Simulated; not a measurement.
## TlBiS2: the effect of exact exchange

TlBiS2:

```xyz
4
Lattice="2.0520 1.1848 7.2907 -2.0520 1.1848 7.2907 0.0000 -2.3695 7.2907" Properties=species:S:1:pos:R:3 pbc="T T T"
Bi    0.0000    0.0000    0.0000
Tl    0.0000    0.0000   10.9360
S     0.0000    0.0000   16.1328
S     0.0000    0.0000    5.7392
```

Alike in all runs:

* Program: an electronic-structure code
* Task: single point
* Functional: HSE06 form with a typed share of exact exchange
* Potentials or basis: built-in PAW
* Cutoff: 420 eV (not typed: the program's choice for these potentials)
* k mesh: 4 × 4 × 4
* Occupations: fermi-dirac, width 0.05 eV
* Spin: no spin polarisation

Problem. One run gave: gap on the mesh 1.29 eV; pressure -0.2 GPa; largest force 0.26 eV/Å. Which exact exchange did it use?
A. 0.5
B. 0.3
C. 0.4
D. 0.25

Solution. A.

```tsv
exact exchange	gap on the mesh (eV)	pressure (GPa)	largest force (eV/Å)
0.25	0.78	0.9	0.06
0.3	0.87	0.7	0.10
0.4	1.07	0.2	0.18
0.5	1.29	-0.2	0.26
```

Caveats: all runs use coarse meshes; spin-orbit coupling is left out, which as a rule narrows the gap of such compounds by several tenths of an eV; the PAW data sets come from PBE, with cores solved anew for the run's functional, which leaves a small shift of forces and pressure; the thresholds are loose for stress.

A k mesh can miss the band edges.

Run times: 4 timed runs behind this (inputs of 4 atoms) took 35 to 41 s of wall time each, on 2 threads of Arm Neoverse V2. Launch command: `dft run input.yaml --threads 2 --pin off --max-ram 5632MiB --backend cpu --events-out ev --progress --plain --runs-dir out`. The hosts were shared with other jobs. The program was a development build.
